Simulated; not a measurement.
## SnTe: the effect of functional

SnTe:

```xyz
2
Lattice="3.9813 0.0000 0.0000 0.0000 3.9813 0.0000 0.0000 0.0000 3.9813" Properties=species:S:1:pos:R:3 pbc="T T T"
Te    1.9906    1.9906    1.9906
Sn    0.0000    0.0000    0.0000
```

Measurements of this composition are mostly on another form, of space group No. 225.

The cell isn't the ideal one: volume scaled by 1.06.

Alike in all runs:

* Program: an electronic-structure code
* Task: single point
* Potentials or basis: all-electron LAPW, scalar-relativistic
* Cutoff: 144 eV (chosen from the basis error)
* Basis error allowed: 0.001 eV/atom
* k mesh: 7 × 7 × 7
* Occupations: fermi-dirac, width 0.05 eV
* Spin: no spin polarisation

```tsv
functional	pressure (GPa)
LDA	-5.9
PBEsol	-5.1
r2SCAN	?
```

**Question.** What does the run with functional r2SCAN give?

**Answer.** Pressure -2.7 GPa.

Time and hardware: 3 timed runs behind this (inputs of 2 atoms) took 3.6 to 5.5 s of wall time each, on one thread of Intel Xeon 6975P-C (Granite Rapids). The hosts were shared with other jobs. The program was a development build.
